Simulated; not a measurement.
# SiRu: the effect of functional

The system is SiRu.

```
Ru Si
1.0
     2.85659    0.00000    0.00000
     0.00000    2.85659    0.00000
     0.00000    0.00000    2.85659
Ru Si
1 1
Direct
  0.00000 0.00000 0.00000
  0.50000 0.50000 0.50000
```

The cell comes from a database or a generator and needn't be the stable form of this composition.

The cell isn't the ideal one: volume scaled by 0.94.

Alike in all runs:

- Program: an electronic-structure code
- Task: single point
- Potentials or basis: all-electron LAPW, scalar-relativistic
- Cutoff: 263 eV (chosen from the basis error)
- Basis error allowed: 0.001 eV/atom
- k mesh: 9 × 9 × 9
- Occupations: fermi-dirac, width 0.05 eV
- Spin: no spin polarisation

| functional | pressure (GPa) |
| --- | --- |
| LDA | ? |
| PBEsol | 17.8 |
| r2SCAN | 19.3 |

What does the run with functional LDA give?

Pressure 12.6 GPa.

Run times: 3 timed runs behind this (inputs of 2 atoms) took 15 to 23 s of wall time each, on one thread of Intel Xeon at 2.5 GHz (Skylake/Cascade Lake). The hosts were shared with other jobs. The program was a development build.
